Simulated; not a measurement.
**Band structure of NaHF₂**

```xyz
4
Lattice="1.6973 0.9799 4.5708 -1.6973 0.9799 4.5708 0.0000 -1.9599 4.5708" Properties=species:S:1:pos:R:3 pbc="T T T"
Na    0.0000    0.0000    0.0000
H     0.0000    0.0000    6.8562
F     0.0000    0.0000    7.9933
F     0.0000    0.0000    5.7192
```

Atoms are numbered in the order listed.

Structure from Materials Project entry mp-27837 (possibly hypothetical), not relaxed further.

The calculation used DFT, PBE, all-electron LAPW, scalar-relativistic.

Settings: a Γ-centred 10×10×10 k mesh, Fermi–Dirac smearing of 0.03 eV, basis error target 1 meV/atom, no spin polarisation.

Points in fractions of the reciprocal vectors of this cell: Γ (0, 0, 0), T (0.5, 0.5, 0.5), H2 (0.803, 0.197, 0.5), H0 (0.5, -0.197, 0.197), L (0.5, 0, 0), S0 (0.349, -0.349, 0), S2 (0.651, 0, 0.349), F (0.5, 0, 0.5). The path joins them by straight lines in the order Γ–T–H2–H0–L–Γ–S0–S2–F; legs that retrace an earlier one aren't tabulated. Energies are in eV from the top of the valence band.

Task: Is there a gap, and where are the band edges?

Result: 7.13 eV, indirect from T (0.5, 0.5, 0.5) to Γ.

Task: List the levels between -8 and 6 eV at the symmetry points.

Result: 
Γ: -5.04, -0.49 (×2), -0.24 (×2), -0.17
T: -4.40, -1.16, -0.71 (×2), 0.00 (×2)
H2: -4.54, -1.25, -1.18, -0.90, -0.35 (×2)
H0: -4.54, -1.25, -1.18, -0.90, -0.35 (×2)
L: -4.64, -1.70, -0.68, -0.58, -0.37, -0.34
S0: -4.55, -1.27, -1.24, -0.67, -0.58, -0.26
S2: -4.55, -1.27, -1.24, -0.67, -0.58, -0.26
F: -4.52, -1.45, -0.88, -0.85, -0.56, -0.14

Kohn–Sham gaps of semilocal functionals usually fall short of measured ones.

The run behind this (4 atoms in its input) took 52 s of wall time on one thread of Intel Xeon 6975P-C (Granite Rapids). The command was `dft run input.yaml --threads 1 --pin off --max-ram 4096MiB --backend cpu --events-out ev --progress --plain --runs-dir out`. The host was shared with other jobs. The program was a development build.
